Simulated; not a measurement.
# LaSe under changes of volume

One of the cells (27.818 Å³/atom); the others are scaled copies at fixed shape and fractional positions:

```
La Se
1.0
     0.00000    3.03000    3.03000
     3.03000    0.00000    3.03000
     3.03000    3.03000    0.00000
La Se
1 1
Direct
  0.00000 0.00000 0.00000
  0.50000 0.50000 0.50000
```

- Program: an electronic-structure code
- Functional: PBE
- Potentials or basis: built-in PAW earlier set
- Cutoff: 600 eV (not typed: the program's choice for these potentials)
- k mesh: 8 × 8 × 8
- Occupations: fermi-dirac, width 0.05 eV
- Spin: no spin polarisation

```tsv
volume (Å³/atom)	energy over the lowest point (meV/atom)	pressure (GPa)
26.149	47.87	7.1
26.705	26.66	5.1
27.262	12.06	3.3
27.818	?	?
28.374	0.00	0.3
28.931	1.39	-1.0
29.487	7.05	-2.2
```

Task: What does the run at 27.818 Å³/atom give?

Result: Energy over the lowest point 3.37 meV/atom; pressure 1.7 GPa.

Worked out: A Birch-Murnaghan fit of order 3 (a polynomial in V^(-2/3)) to the other rows has its minimum at 28.48 Å³/atom with B0 = V·E''(V) = 69 GPa and B' = 4.5. It gives 3.38 meV/atom at 27.818 Å³/atom, against the run's 3.37, and -dE/dV = 1.7 GPa, against 1.7.

Energies are extrapolated to zero smearing.

Timing: 7 timed runs behind this (PBE single point; inputs of 2 atoms) took 2 to 3.3 s of wall time each (median 2.7 s), on 2 threads of Arm Neoverse V1. Launch command: `dft run input.yaml --threads 2 --pin off --max-ram 5120MiB --backend cpu --events-out ev --progress --plain --runs-dir out`. The hosts were shared, so the times are rough. The program was a development build.
